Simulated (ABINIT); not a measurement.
Runs of ABINIT 10.8.3 (patched build) on AlPt3. Symmetry: Pm-3m, No. 221, cubic system. Conventional cell: a = 3.890 Å, b = 3.890 Å, c = 3.890 Å, α = 90.00°, β = 90.00°, γ = 90.00°. Around Pt (site symmetry 4/mmm) lie 8 Pt at 2.75 Å and 4 Al at 2.75 Å. Around Al (site symmetry m-3m) lie 12 Pt at 2.75 Å. The cell comes from a database or a generator and needn't be the stable form of this composition.

```csv
level,gap on the mesh (eV),pressure (GPa)
LDA,none,(a)
BLYP,none,17.3
PW91,none,(b)
AM05,none,-3.8
RPBE,none,9.0
```

Alike in all rows: task single point; potentials or basis JTH PAW PBE v2.0; no spin polarisation; cell as given; k mesh 7 × 7 × 7; cutoff (eV) 517; smearing fermi-dirac 0.05 eV.

**Question.** Estimate the missing entries.

**Answer.** (a) -6.5; (b) 6.1.

Caveats: the PAW data sets were made with another functional, which shifts forces and pressure a little.

A k mesh can miss the band edges, and the runs leave out spin-orbit coupling on Pt.

A gap of «none» marks a metal or a gap under the smearing width.

Runs at the PBE level aren't shown here.

Wall time of the runs with 4 atoms in the input: LDA single point, 30 s; BLYP single point, 39 s; RPBE single point, 40 s; AM05 single point, 46 s; PW91 single point, 47 s. They ran on one thread of Arm Neoverse V1. The times give a sense of scale, and aren't a controlled comparison. The hosts were shared, so the times are rough.
